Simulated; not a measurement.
# ZrAl: distorted cells

Method: DFT PBEsol, scalar-relativistic, plane waves, PAW.

Cutoff 420 eV; k points 14×14×10 on the computed 4-atom cell (Γ-centred); Gaussian smearing, width 0.10 eV; no spin polarisation.

Reference cell:

```
Zr Al
1.0
     1.68934   -5.44784    0.00000
     1.68934    5.44784    0.00000
     0.00000    0.00000    4.26311
Zr Al
2 2
Direct
  0.15932 0.84068 0.75000
  0.84068 0.15932 0.25000
  0.42872 0.57128 0.75000
  0.57128 0.42872 0.25000
```

Each variant moves atoms of this cell by the vectors given, if any (Å), and then applies a symmetric strain (tensor components, Cartesian axes). The reference cell isn't relaxed at this level. Energies are per atom at zero smearing, counted from the lowest variant. Pressure is positive in compression.

1. strain (xx yy zz yz xz xy, %) 1.06 8.76 4.46 0.00 0.00 0.00; moves: Zr1 (0.000, -0.060, 0.000); Zr2 (0.000, 0.060, 0.000); Al3 (0.000, -0.348, 0.000); Al4 (0.000, 0.348, 0.000)
2. strain (xx yy zz yz xz xy, %) -1.40 1.55 1.65 0.00 0.00 0.00; moves: Zr1 (-0.031, -0.047, 0.000); Zr2 (-0.031, 0.047, 0.000); Al3 (0.031, -0.056, 0.000); Al4 (0.031, 0.056, 0.000)
3. strain (xx yy zz yz xz xy, %) 2.92 0.14 3.37 0.00 0.00 0.00; moves: Zr1 (0.000, -0.014, 0.000); Zr2 (0.000, 0.014, 0.000); Al3 (0.000, 0.141, 0.000); Al4 (0.000, -0.141, 0.000)

```tsv
result	ΔE (meV/atom)	P (GPa)	largest force (eV/Å)
A	0.0	-4.20	0.49
B	372.8	-10.09	2.41
C	69.1	-6.86	1.10
```

Problem. Which variant gave which result?

Solution. A is 2, B is 1, C is 3. The pressure falls as the cell grows: from the smallest volume to the largest the variants are 2, 3, 1.

Cost: 3 timed runs behind this (PBEsol single point; inputs of 4 atoms) needed 17 to 21 s of wall time each, on one thread (processor not recorded). The program was a development build.
